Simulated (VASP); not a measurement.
BaCd:

```
Ba Cd
1.0
     4.25197    0.00000    0.00000
     0.00000    4.25197    0.00000
     0.00000    0.00000    4.25197
Ba Cd
1 1
Cartesian
  0.0000 0.0000 0.0000
  2.1260 2.1260 2.1260
```

The cell comes from a database or a generator and needn't be the stable form of this composition.

| Property | Result |
| --- | --- |
| Program | VASP 6.6.1 |
| Task | single point |
| Functional | PBE |
| Potentials or basis | VASP PAW PBE potentials, release 64 (Ba_sv, Cd) |
| Cutoff | 520 eV |
| k mesh | 6 × 6 × 6 |
| Occupations | fermi-dirac, width 0.05 eV |
| Spin | no spin polarisation |

On this cell: pressure 0.4 GPa; largest force zero by symmetry; band gap on the k mesh none (metal or under the smearing width).

The same run follows on a disturbed copy (atoms moved at random, drawn with an rms of 0.05 Å):

```
Ba Cd
1.0
     4.25197    0.00000    0.00000
     0.00000    4.25197    0.00000
     0.00000    0.00000    4.25197
Ba Cd
1 1
Direct
  0.99604 0.99184 0.00594
  0.50104 0.50182 0.49282
```

Question: What does the disturbed cell give?

Answer: The energy (extrapolated to zero smearing) moves by +2.1 meV/atom; pressure 0.4 GPa; largest force 0.116 eV/Å; band gap on the k mesh none (metal or under the smearing width).

Forces in eV/Å, atoms in the order of the input:
```
Ba   0.034  0.067 -0.088
Cd  -0.034 -0.067  0.088
```

Cost: of two timed runs behind this (PBE single point; inputs of 2 atoms), the shorter needed 16 s of wall time and the longer 98 s, on one MPI rank of Intel Xeon Platinum 8488C (Sapphire Rapids). Launch command: `mpirun -np 1 vasp_std > vasp.out`. The hosts were shared with other jobs, which can slow a run.
